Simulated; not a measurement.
# ZrIn under changes of volume

One of the cells (21.967 Å³/atom); the others are scaled copies at fixed shape and fractional positions:

```
In Zr
1.0
     3.14065    0.00000    0.00000
     0.00000    3.14065    0.00000
     0.00000    0.00000    4.45410
In Zr
1 1
Direct
  0.50000 0.50000 0.50000
  0.00000 0.00000 0.00000
```

The cell comes from a database or a generator and needn't be the stable form of this composition.

| Quantity | Value |
| --- | --- |
| Program | unnamed code |
| Functional | PBE |
| Potentials or basis | built-in PAW |
| Cutoff | 420 eV (not typed: the program's choice for these potentials) |
| k mesh | 9 × 9 × 6 |
| Occupations | fermi-dirac, width 0.05 eV |
| Spin | no spin polarisation |

| volume (Å³/atom) | energy over the lowest point (meV/atom) | pressure (GPa) |
| --- | --- | --- |
| 20.649 | 34.69 | 7.8 |
| 21.088 | 16.88 | 5.3 |
| 21.528 | 5.65 | 3.0 |
| 21.967 | ? | ? |
| 22.406 | 0.00 | -0.8 |
| 22.846 | 4.60 | -2.5 |
| 23.285 | 13.57 | -4.0 |

Problem. What does the run at 21.967 Å³/atom give?

Solution. Energy over the lowest point 0.21 meV/atom; pressure 1.0 GPa.

Worked out: A Birch-Murnaghan fit of order 3 (a polynomial in V^(-2/3)) to the other rows has its minimum at 22.20 Å³/atom with B0 = V·E''(V) = 92 GPa and B' = 4.1 at fixed shape and positions, which overstates the stiffness. It gives 0.17 meV/atom at 21.967 Å³/atom, against the run's 0.21, and -dE/dV = 1.0 GPa, against 1.0.

Energies are extrapolated to zero smearing.

Time and hardware: 7 timed runs behind this (PBE single point; inputs of 2 atoms) took 1.6 to 2.2 s of wall time each (median 1.9 s), on 2 threads of Intel Xeon at 2.7 GHz. Launch command: `dft run input.yaml --threads 2 --pin off --max-ram 5120MiB --backend cpu --events-out ev --progress --plain --runs-dir out`. The hosts were shared, so the times are rough. The program was a development build.
